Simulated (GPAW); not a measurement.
Crystal: CsSnI3.

```
Cs I Sn
1.0
     6.20570    0.00000    0.00000
     0.00000    6.20570    0.00000
     0.00000    0.00000    6.20570
Cs I Sn
1 3 1
Cartesian
  0.0000 0.0000 0.0000
  3.1029 3.1029 0.0000
  3.1029 0.0000 3.1029
  0.0000 3.1029 3.1029
  3.1029 3.1029 3.1029
```

| Property | Result |
| --- | --- |
| Program | GPAW 26.7.0 |
| Task | relaxation of cell and atoms |
| Functional | PBEsol |
| Dispersion | D3(BJ)+ATM |
| Potentials or basis | PAW data sets generated in the run's folder for this functional |
| Cutoff | 600 eV |
| Basis | pw |
| k mesh | 5 × 5 × 5 |
| Occupations | fermi-dirac, width 0.05 eV |
| Spin | no spin polarisation |

At the start: pressure -1.4 GPa; volume 47.80 Å³/atom.

Problem. Where does the relaxation end?

Solution. Over 4 steps the energy falls by 19.4 meV/atom and the volume is 43.88 Å³/atom (-8.2 %); space group Pm-3m (No. 221, to 0.05 Å).

The path:
```
step  energy change (eV)  largest force (eV/Å)  pressure (GPa)  volume (Å³)
   1              0.0000                0.0000           -1.45       238.99
   2             -0.0078                0.0000           -1.40       238.10
   3             -0.0952                0.0000            0.23       216.74
   4             -0.0970                0.0000           -0.03       219.41
```

Final structure:
```cif
data_structure
_symmetry_space_group_name_H-M 'P 1'
_symmetry_Int_Tables_number 1
_cell_length_a 6.0314
_cell_length_b 6.0314
_cell_length_c 6.0314
_cell_angle_alpha 90.000
_cell_angle_beta 90.000
_cell_angle_gamma 90.000
_cell_volume 219.41
loop_
_atom_site_label
_atom_site_type_symbol
_atom_site_fract_x
_atom_site_fract_y
_atom_site_fract_z
_atom_site_occupancy
Cs1 Cs 0.00000 0.00000 0.00000 1
I1 I 0.50000 0.50000 0.00000 1
I2 I 0.50000 0.00000 0.50000 1
I3 I 0.00000 0.50000 0.50000 1
Sn1 Sn 0.50000 0.50000 0.50000 1
```

Caveat: the real-space grid changes only in steps as the cell moves.

The GPAW run behind this (5 atoms in its input) needed 6.1 min (wall time) on one thread of Intel Xeon at 2.5 GHz (Skylake/Cascade Lake). The host was shared with other jobs.
